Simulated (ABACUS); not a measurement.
**MoPd under changes of volume**

One of the cells (15.492 Å³/atom); the others are scaled copies at fixed shape and fractional positions:

```xyz
2
Lattice="1.3877 0.8012 4.6448 -1.3877 0.8012 4.6448 0.0000 -1.6023 4.6448" Properties=species:S:1:pos:R:3 pbc="T T T"
Pd    0.0000    0.0000    6.9672
Mo    0.0000    0.0000    0.0000
```

The cell comes from a database or a generator and needn't be the stable form of this composition.

* Program: ABACUS 3.10.1
* Functional: PBE
* Potentials or basis: PseudoDojo NC SR 0.4.1 PBE standard
* Cutoff: 1116 eV
* Density cutoff: 4463 eV
* Basis: plane waves
* k mesh: 11 × 11 × 11
* Occupations: fermi-dirac, width 0.05 eV
* Spin: no spin polarisation

```csv
volume (Å³/atom),energy over the lowest point (meV/atom),pressure (GPa)
14.562,34.53,14.2
14.872,12.88,8.4
15.182,1.76,3.3
15.492,0.00,-1.3
15.801,?,?
16.111,20.59,-8.9
16.421,41.18,-12.2
```

**Question.** What does the run at 15.801 Å³/atom give?

**Answer.** Energy over the lowest point 6.58 meV/atom; pressure -5.4 GPa.

Worked out: A Birch-Murnaghan fit of order 3 (a polynomial in V^(-2/3)) to the other rows has its minimum at 15.40 Å³/atom with B0 = V·E''(V) = 222 GPa and B' = 4.8 at fixed shape and positions, which overstates the stiffness. It gives 6.58 meV/atom at 15.801 Å³/atom, against the run's 6.58, and -dE/dV = -5.4 GPa, against -5.4.

Energies are extrapolated to zero smearing.

Caveats: this set's palladium file may shift the pressure by some GPa.

Timing: 7 timed runs behind this (PBE equation of state; inputs of 2 atoms) needed 83 s to 2.1 min of wall time each (median 90 s), on 4 MPI ranks of Intel Xeon Platinum 8559C (Emerald Rapids). Launch command: `OMP_NUM_THREADS=1 mpirun -np 4 abacus > log`. The hosts were shared with other jobs, which can slow a run.
